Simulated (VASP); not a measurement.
# AlCu (Pm-3m) in VASP: further runs, part 6 of 6

VASP 6.6.1. The steps go on from the part before.

### Step 84. Equation of state, r2SCAN, 13.06 Å³/atom

The input, INCAR:

```
  ADDGRID = False
  ALGO = Normal
  EDIFF = 1E-6
  ENCUT = 460
  ISIF = 2
  ISMEAR = -1
  LASPH = True
  LCHARG = False
  LMIXTAU = True
  LREAL = False
  LWAVE = False
  METAGGA = R2SCAN
  NELM = 100
  PREC = Accurate
  SIGMA = 0.1
```

The input, KPOINTS:

```
k-points
0
Gamma
  16 16 16
```

The input, POSCAR:

```
AlCu
1.0
    2.9672290611      0.0000000000      0.0000000000
    0.0000000000      2.9672290611      0.0000000000
    0.0000000000      0.0000000000      2.9672290611
Cu Al
1 1
Direct
    0.5000000000      0.5000000000      0.5000000000
    0.0000000000      0.0000000000      0.0000000000
```

Potentials or basis: VASP PAW PBE potentials, release 64 (Cu, Al).

Run with:

```console
$ cat potpaw_PBE.64/Cu/POTCAR potpaw_PBE.64/Al/POTCAR > POTCAR
$ mpirun -np 1 vasp_std > vasp.out
```

Run time: 81 s. Hardware: 1 thread of Intel Xeon 6975P-C (Granite Rapids), shared host; peak memory 0.16 GiB.

The run converged, but some of its settings lie outside the range that counts as converged, so its numbers aren't taken as properties of the crystal.

Results:

```yaml
Free_energy: -17.9108 eV
Pressure: -1.4 GPa
Band_gap_on_the_k_mesh: none (metal or under the smearing width)
```

Caveat: the PAW data sets were made with another functional, which shifts forces and pressure a little.

### Step 85. Equation of state, r2SCAN, 13.87 Å³/atom

INCAR is that of step 84.

KPOINTS is that of step 84.

The input, POSCAR:

```
AlCu
1.0
    3.0271892372      0.0000000000      0.0000000000
    0.0000000000      3.0271892372      0.0000000000
    0.0000000000      0.0000000000      3.0271892372
Cu Al
1 1
Direct
    0.5000000000      0.5000000000      0.5000000000
    0.0000000000      0.0000000000      0.0000000000
```

Run with:

```console
$ cat potpaw_PBE.64/Cu/POTCAR potpaw_PBE.64/Al/POTCAR > POTCAR
$ mpirun -np 1 vasp_std > vasp.out
```

It took 71 s on 1 thread of Intel Xeon 6975P-C (Granite Rapids), shared host; peak memory 0.16 GiB.

These settings aren't checked as converged: the numbers below hold their error.

What came out:

```
Free energy            : -17.8628 eV
Pressure               : -8.0 GPa
Band gap on the k mesh : none (metal or under the smearing width)
```

Caveat: the PAW data sets were made with another functional, which shifts forces and pressure a little.

### Step 86. Equation of state, r2SCAN, 13.06 Å³/atom

Edit INCAR of step 85 so:

```diff
@@ -14,2 +14,2 @@
   PREC = Accurate
-  SIGMA = 0.1
+  SIGMA = 0.4
```

KPOINTS is that of step 85.

The input, POSCAR:

```
AlCu
1.0
    2.9672290611      0.0000000000      0.0000000000
    0.0000000000      2.9672290611      0.0000000000
    0.0000000000      0.0000000000      2.9672290611
Cu Al
1 1
Direct
    0.5000000000      0.5000000000      0.5000000000
    0.0000000000      0.0000000000      0.0000000000
```

Run with:

```console
$ cat potpaw_PBE.64/Cu/POTCAR potpaw_PBE.64/Al/POTCAR > POTCAR
$ mpirun -np 1 vasp_std > vasp.out
```

Wall time 81 s (1 thread of Intel Xeon 6975P-C (Granite Rapids), shared host); peak memory 0.16 GiB.

These settings aren't checked as converged: the numbers below hold their error.

What came out:

```yaml
Free_energy: -18.0492 eV
Pressure: -0.5 GPa
Band_gap_on_the_k_mesh: none (metal or under the smearing width)
```

Caveat: the PAW data sets were made with another functional, which shifts forces and pressure a little.

### Step 87. Equation of state, r2SCAN, 13.87 Å³/atom

INCAR is that of step 86.

KPOINTS is that of step 86.

The input, POSCAR:

```
AlCu
1.0
    3.0271892372      0.0000000000      0.0000000000
    0.0000000000      3.0271892372      0.0000000000
    0.0000000000      0.0000000000      3.0271892372
Cu Al
1 1
Direct
    0.5000000000      0.5000000000      0.5000000000
    0.0000000000      0.0000000000      0.0000000000
```

Potentials or basis: VASP PAW PBE potentials, release 64 (Cu, Al).

Run with:

```console
$ cat potpaw_PBE.64/Cu/POTCAR potpaw_PBE.64/Al/POTCAR > POTCAR
$ mpirun -np 1 vasp_std > vasp.out
```

Run time: 67 s. Hardware: 1 thread of Intel Xeon 6975P-C (Granite Rapids), shared host; peak memory 0.17 GiB.

These settings aren't checked as converged: the numbers below hold their error.

What came out:

```
Free energy            : -18.0107 eV
Pressure               : -7.3 GPa
Band gap on the k mesh : none (metal or under the smearing width)
```

Caveat: the PAW data sets were made with another functional, which shifts forces and pressure a little.

### Step 88. Equation of state, r2SCAN, 13.06 Å³/atom

Edit INCAR of step 87 so:

```diff
@@ -14,2 +14,2 @@
   PREC = Accurate
-  SIGMA = 0.4
+  SIGMA = 0.2
```

KPOINTS is that of step 87.

The input, POSCAR:

```
AlCu
1.0
    2.9672290611      0.0000000000      0.0000000000
    0.0000000000      2.9672290611      0.0000000000
    0.0000000000      0.0000000000      2.9672290611
Cu Al
1 1
Direct
    0.5000000000      0.5000000000      0.5000000000
    0.0000000000      0.0000000000      0.0000000000
```

Run with:

```console
$ cat potpaw_PBE.64/Cu/POTCAR potpaw_PBE.64/Al/POTCAR > POTCAR
$ mpirun -np 1 vasp_std > vasp.out
```

Wall time 64 s (1 thread of Intel Xeon 6975P-C (Granite Rapids), shared host); peak memory 0.17 GiB.

The run converged, but some of its settings lie outside the range that counts as converged, so its numbers aren't taken as properties of the crystal.

What came out:

```
Free energy            : -17.9385 eV
Pressure               : -1.2 GPa
Band gap on the k mesh : none (metal or under the smearing width)
```

Caveat: the PAW data sets were made with another functional, which shifts forces and pressure a little.

### Step 89. Equation of state, r2SCAN, 13.87 Å³/atom

INCAR is that of step 88.

KPOINTS is that of step 88.

The input, POSCAR:

```
AlCu
1.0
    3.0271892372      0.0000000000      0.0000000000
    0.0000000000      3.0271892372      0.0000000000
    0.0000000000      0.0000000000      3.0271892372
Cu Al
1 1
Direct
    0.5000000000      0.5000000000      0.5000000000
    0.0000000000      0.0000000000      0.0000000000
```

Run with:

```console
$ cat potpaw_PBE.64/Cu/POTCAR potpaw_PBE.64/Al/POTCAR > POTCAR
$ mpirun -np 1 vasp_std > vasp.out
```

Wall time 76 s (1 thread of Intel Xeon 6975P-C (Granite Rapids), shared host); peak memory 0.17 GiB.

These settings aren't checked as converged: the numbers below hold their error.

What came out:

- Free energy: -17.8925 eV
- Pressure: -7.8 GPa
- Band gap on the k mesh: none (metal or under the smearing width)

Caveat: the PAW data sets were made with another functional, which shifts forces and pressure a little.

### Step 90. Equation of state, r2SCAN, 13.06 Å³/atom

Edit INCAR of step 89 so:

```diff
@@ -14,2 +14,2 @@
   PREC = Accurate
-  SIGMA = 0.2
+  SIGMA = 0.05
```

KPOINTS is that of step 89.

The input, POSCAR:

```
AlCu
1.0
    2.9672290611      0.0000000000      0.0000000000
    0.0000000000      2.9672290611      0.0000000000
    0.0000000000      0.0000000000      2.9672290611
Cu Al
1 1
Direct
    0.5000000000      0.5000000000      0.5000000000
    0.0000000000      0.0000000000      0.0000000000
```

Potentials or basis: VASP PAW PBE potentials, release 64 (Cu, Al).

Run with:

```console
$ cat potpaw_PBE.64/Cu/POTCAR potpaw_PBE.64/Al/POTCAR > POTCAR
$ mpirun -np 1 vasp_std > vasp.out
```

It took 78 s on 1 thread of Intel Xeon 6975P-C (Granite Rapids), shared host; peak memory 0.17 GiB.

These settings aren't checked as converged: the numbers below hold their error.

What came out:

* Free energy: -17.9038 eV
* Pressure: -1.4 GPa
* Band gap on the k mesh: none (metal or under the smearing width)

Caveat: the PAW data sets were made with another functional, which shifts forces and pressure a little.

### Step 91. Equation of state, r2SCAN, 13.87 Å³/atom

INCAR is that of step 90.

KPOINTS is that of step 90.

The input, POSCAR:

```
AlCu
1.0
    3.0271892372      0.0000000000      0.0000000000
    0.0000000000      3.0271892372      0.0000000000
    0.0000000000      0.0000000000      3.0271892372
Cu Al
1 1
Direct
    0.5000000000      0.5000000000      0.5000000000
    0.0000000000      0.0000000000      0.0000000000
```

Run with:

```console
$ cat potpaw_PBE.64/Cu/POTCAR potpaw_PBE.64/Al/POTCAR > POTCAR
$ mpirun -np 1 vasp_std > vasp.out
```

It took 72 s on 1 thread of Intel Xeon 6975P-C (Granite Rapids), shared host; peak memory 0.16 GiB.

The run converged, but some of its settings lie outside the range that counts as converged, so its numbers aren't taken as properties of the crystal.

What came out:

```yaml
Free_energy: -17.8555 eV
Pressure: -8.0 GPa
Band_gap_on_the_k_mesh: none (metal or under the smearing width)
```

Caveat: the PAW data sets were made with another functional, which shifts forces and pressure a little.

### Step 92. Equation of state, r2SCAN, 13.06 Å³/atom

Edit INCAR of step 91 so:

```diff
@@ -14,2 +14,2 @@
   PREC = Accurate
-  SIGMA = 0.05
+  SIGMA = 0.02
```

KPOINTS is that of step 91.

The input, POSCAR:

```
AlCu
1.0
    2.9672290611      0.0000000000      0.0000000000
    0.0000000000      2.9672290611      0.0000000000
    0.0000000000      0.0000000000      2.9672290611
Cu Al
1 1
Direct
    0.5000000000      0.5000000000      0.5000000000
    0.0000000000      0.0000000000      0.0000000000
```

Run with:

```console
$ cat potpaw_PBE.64/Cu/POTCAR potpaw_PBE.64/Al/POTCAR > POTCAR
$ mpirun -np 1 vasp_std > vasp.out
```

Run time: 51 s. Hardware: 1 thread of Intel Xeon 6975P-C (Granite Rapids), shared host; peak memory 0.17 GiB.

The run converged, but some of its settings lie outside the range that counts as converged, so its numbers aren't taken as properties of the crystal.

What came out:

```
Free energy            : -17.9017 eV
Pressure               : -1.5 GPa
Band gap on the k mesh : none (metal or under the smearing width)
```

Caveat: the PAW data sets were made with another functional, which shifts forces and pressure a little.
